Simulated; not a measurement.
# ScAl: what symmetry allows forces and stress to be

```
Sc Al
1.0
     3.35511   -0.06741    0.06741
    -0.06741    3.35511    0.06741
     0.06741    0.06741    3.35511
Sc Al
1 1
Cartesian
  1.6610 1.6610 1.7615
  0.0165 0.0165 -0.0165
```

The calculation used DFT PBE, scalar-relativistic, plane waves, PAW.

Cutoff 420 eV; k points 12×12×12 on the computed 2-atom cell (Γ-centred); Gaussian smearing, width 0.10 eV; no spin polarisation.

This distorted cell has space group R3m, with 6 operations.

Without a calculation: in which directions can each atom feel a force?

A force must be left unchanged by every operation that keeps its atom in place, so it lies in the space that those operations leave fixed. Atoms that the group maps onto each other feel forces of one size.
```
atom site symmetry operations at the site equivalent to atom allowed force (Cartesian)
 Sc1             3m                       6                   1  along (0.58, 0.58, -0.58)
 Al2             3m                       6                   2  along (0.58, 0.58, -0.58)
```

That leaves 2 independent force components of 6, tied by 1 condition that the forces sum to zero, so 1 remains. A relaxation in this cell that keeps the symmetry moves the atoms in these directions alone.

And the stress tensor?

It must be invariant under the point group, which leaves 2 independent components: xx = yy, xx = zz, yy = zz, yz = xz. Further linear relations between components hold in this frame.

Do the computed values obey this?

Yes. Forces (eV/Å):
```
Sc1  0.236  0.236 -0.236
Al2 -0.236 -0.236  0.236
```

Stress (GPa, compression positive, xx yy zz yz xz xy): 2.38 2.38 2.38 -4.39 -4.39 4.39. The program imposes the same operations on density, forces and stress, so this confirms the analysis and is no independent test of the calculation.

Timing: the PBE single point behind this (2 atoms in its input) took 12 s (wall time) on one thread (processor not recorded). The program was a development build.
